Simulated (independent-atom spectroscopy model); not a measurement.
**Photoelectron survey of GdBi₂ClO₄**

Material: GdBi₂ClO₄, density 8.36 g/cm³ (from a cell in the Crystallography Open Database). Simulated without chemical shifts from Dirac-Slater cross sections, dipole angular factors and TPP-2M paths; analyser transmission is flat. The TPP-2M gap parameter is set to 0, which shortens the paths if the solid is an insulator. Listed are full shells bound by more than 14 eV, with kinetic energy above 150 eV and area above 1 % of the strongest (a doublet is listed only if both partners pass the cuts on binding and kinetic energy, and then whole if its stronger partner passes 1 %); Auger lines and the 2s levels of N, O and F are left out, and shallow levels are bands in real solids.

Conditions: photon energy 1486.7 eV, 90° between source and analyser.

Peaks as binding energy (eV) (assignment, relative intensity): 20.0 (Gd 5p, 3.8), 23.8 (Bi 5d5/2, 14.6), 26.9 (Bi 5d3/2, 10.1), 36.0 (Gd 5s, 1.3), 92.6 (Bi 5p3/2, 11.7), 119.0 (Bi 5p1/2, 4.5), 142.6 (Gd 4d, 40.2), 157.0 (Bi 4f7/2, 100.0), 159.3 (Bi 5s, 4.7), 162.3 (Bi 4f5/2, 78.3), 200.0 (Cl 2p3/2, 5.5), 202.0 (Cl 2p1/2, 2.8), 270.0 (Cl 2s, 6.9), 271.0 (Gd 4p3/2, 14.8), 286.0 (Gd 4p1/2, 6.6), 378.6 (Gd 4s, 5.7), 440.1 (Bi 4d5/2, 84.0), 464.0 (Bi 4d3/2, 54.4), 532.0 (O 1s, 39.5), 678.8 (Bi 4p3/2, 34.6), 805.2 (Bi 4p1/2, 9.8), 939.0 (Bi 4s, 8.8), 1189.6 (Gd 3d5/2, 54.9), 1221.9 (Gd 3d3/2, 34.7).
